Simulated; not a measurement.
## Y₂Te₃, one structure, two calculations

Cell: a Materials Project structure (computed, not necessarily an observed phase), atoms as given.

Space group Fddd:1 (No. 70); a = 8.7577, b = 12.3468, c = 26.2001 Å.

| site | Wyckoff | site symmetry | x | y | z |
| --- | --- | --- | --- | --- | --- |
| Y1 | 16g | ..2 | 0.2500 | 0.2500 | 0.3331 |
| Y5 | 16g | ..2 | 0.7500 | 0.7500 | 0.9991 |
| Te9 | 16e | 2.. | 0.4994 | 0.2500 | 0.2500 |
| Te13 | 32h | 1 | 0.5027 | 0.7508 | 0.4175 |

One atom of each set is listed; the run and its k-mesh use a cell of 20 atoms with edges of 14.48, 13.81, 7.57 Å.

First run. The numbers come from a DFT calculation (PBE, plane waves and PAW, scalar-relativistic, 420 eV cutoff, Γ-centred 4×4×4 k-points, Fermi–Dirac smearing 0.02 eV).

| site | V_zz (10²¹ V/m²) | η |
| --- | --- | --- |
| Y1 | -2.02 | 0.22 |
| Y5 | 1.77 | 0.01 |
| Te9 | 5.18 | 0.38 |
| Te13 | 4.35 | 0.22 |

Second run. The same atoms and settings, except that the cutoff is 300 eV.

Q: Given the first result, estimate the second.

A: 

```
site   V_zz     η  change of V_zz
  Y1  -2.02  0.22            0.00
  Y5   1.77  0.01            0.00
 Te9   5.18  0.38            0.00
Te13   4.34  0.22           -0.01
```

No V_zz moves by more than 0.01.

Without spin–orbit coupling the gradients at and beside Te can be off by some per cent, at some sites by more.

Time and hardware: of two timed runs behind this (inputs of 20 atoms), the shorter needed 1.9 min of wall time and the longer 3.5 min, on one thread of Arm Neoverse V2. Launch command: `dft run input.yaml --threads 1 --pin off --max-ram 3072MiB --backend cpu --events-out ev --progress --plain --runs-dir out`. The hosts were shared, and the program was a development build.
